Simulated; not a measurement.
CuCl, DFT, LDA, all-electron PAW with datasets made for the crystal, scalar-relativistic, run on 1 thread of Arm Neoverse V2 on a shared host.

The cell comes from COD entry 9013925, which wasn't checked; take it as a given geometry. The listed cell was then made from it by scaling, straining or moving an atom.

Command: `dft run input.yaml --threads 1 --pin off --max-ram 3072MiB --backend cpu --events-out ev --progress --plain --runs-dir out`

```yaml
crystal:
  lattice:
    - [-0.027101, 2.6965495, 2.6965495]
    - [2.6965495, -0.027101, 2.6965495]
    - [2.6965495, 2.6965495, -0.027101]
  atoms:
    - { symbol: Cu, position: [0.0, 0.0, 0.0] }
    - { symbol: Cl, position: [0.75, 0.75, 0.75] }
kpoints:
  mp_grid: { grid: [13, 13, 13] }
scf:
  occupations: { method: fermi_dirac, width: 0.05 }
hamiltonian:
  xc: lda
  pseudopotentials: { kind: all_electron, datasets: crystal }
output:
  forces: true
  stress: true
  eigenvalues: true
  efg: { contact_densities: true }
```

Q: How large is the problem that the program sets up?

A: 231 irreducible k-points, 483 plane waves at Γ, 13 bands.

Q: Estimate the wall time and the peak memory.

A: 51 s of wall time for 9 SCF iterations, with a peak of 0.98 GiB. Times on shared machines scatter by tens of per cent.

Q: And the same cell and mesh by PAW with the default files, asked for forces, stress, eigenvalues, efg, on the same hardware?

A: 14 s, peak memory 0.46 GiB.
